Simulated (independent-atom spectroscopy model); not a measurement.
Simulated survey. Each area is atoms × Dirac-Hartree-Slater cross section × dipole angular factor (unpolarised light) × TPP-2M mean free path, with flat transmission and tabulated elemental binding energies, so there are no chemical shifts. The TPP-2M gap parameter is set to 0, which shortens the paths if the solid is an insulator. Listed are full shells bound by more than 14 eV, with kinetic energy above 150 eV and area above 1 % of the strongest (a doublet is listed only if both partners pass the cuts on binding and kinetic energy, and then whole if its stronger partner passes 1 %); Auger lines and the 2s levels of N, O and F are left out, and shallow levels are bands in real solids. Conditions: photon energy 1486.7 eV, 54.7° between source and analyser; density 4.953 g/cm³.

Task: Every element of the compound shows at least one peak. Which elements are present, and in what ratio?

```csv
binding energy (eV),relative intensity
30.5,1.7
32.1,15.8
33.3,11.0
63.5,3.6
95.6,23.7
153.2,6.8
528.2,100.0
532.0,54.2
537.5,68.6
766.4,49.8
812.7,23.0
940.0,14.2
1070.8,29.7
```

In this model the signal per atom, relative to the largest, is 0.297 for the peak at 1070.8, 1.00 for the peak at 528.2, 0.181 for the peak at 532.0.

Result: NaSbO₃. Assignments: 30.5 Na 2p, 32.1 Sb 4d5/2, 33.3 Sb 4d3/2, 63.5 Na 2s, 95.6 Sb 4p, 153.2 Sb 4s, 528.2 Sb 3d5/2, 532.0 O 1s, 537.5 Sb 3d3/2, 766.4 Sb 3p3/2, 812.7 Sb 3p1/2, 940.0 Sb 3s, 1070.8 Na 1s. Intensity over signal per atom gives Na 29.7/0.297 ≈ 100, Sb 100.0/1.00 ≈ 100, O 54.2/0.181 ≈ 300, in the ratio 1 : 1 : 3.
